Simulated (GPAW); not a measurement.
# ZrSeS in GPAW: the effect of functional

Slab: ZrSeS, a slab with vacuum.

```xyz
6
Lattice="3.7500 0.0000 0.0000 -1.8750 3.2476 0.0000 0.0000 0.0000 24.2321" Properties=species:S:1:pos:R:3 pbc="T T T"
Se    0.0000    2.1651    7.5000
Zr    1.8750    1.0825    9.1156
S     0.0000    0.0000   10.4973
Se    0.0000    2.1651   13.7348
Zr    1.8750    1.0825   15.3505
S     0.0000    0.0000   16.7321
```

* Program: GPAW 26.7.0
* Cutoff: 450 eV
* Basis: pw
* k mesh: 5 × 5 × 1
* Occupations: fermi-dirac, width 0.05 eV
* Spin: no spin polarisation
* Task of each run: relaxation of the atoms

The series moves functional from these settings.

| functional | work function top (eV) | work function bottom (eV) | gap on mesh (eV) | dipole z (e·Å) |
| --- | --- | --- | --- | --- |
| LDA | ? | ? | ? | ? |
| PBE | 5.464 | 5.554 | 0.7811 | 0.00629 |
| PBEsol | 5.477 | 5.609 | 0.7311 | 0.0091 |
| RPBE | 5.404 | 5.459 | 0.8103 | 0.00388 |
| vdW-DF-cx | 5.602 | 5.684 | 0.7602 | 0.00567 |
| BEEF-vdW | 5.802 | 5.803 | 0.859 | 0.00031 |

What does the run at LDA give?

Work function top (eV) 5.612; work function bottom (eV) 5.804; gap on mesh (eV) 0.7153; dipole z (e·Å) 0.01311.

Caveat: the k mesh is coarse (spacing up to 0.39 Å⁻¹), so the values aren't converged; the Fermi level lies in a gap; the real-space grid changes only in steps as the cell moves.

Time and hardware: the GPAW run behind this (6 atoms in its input) took 41 min on one thread of Arm Neoverse V1. The host was shared with other jobs.
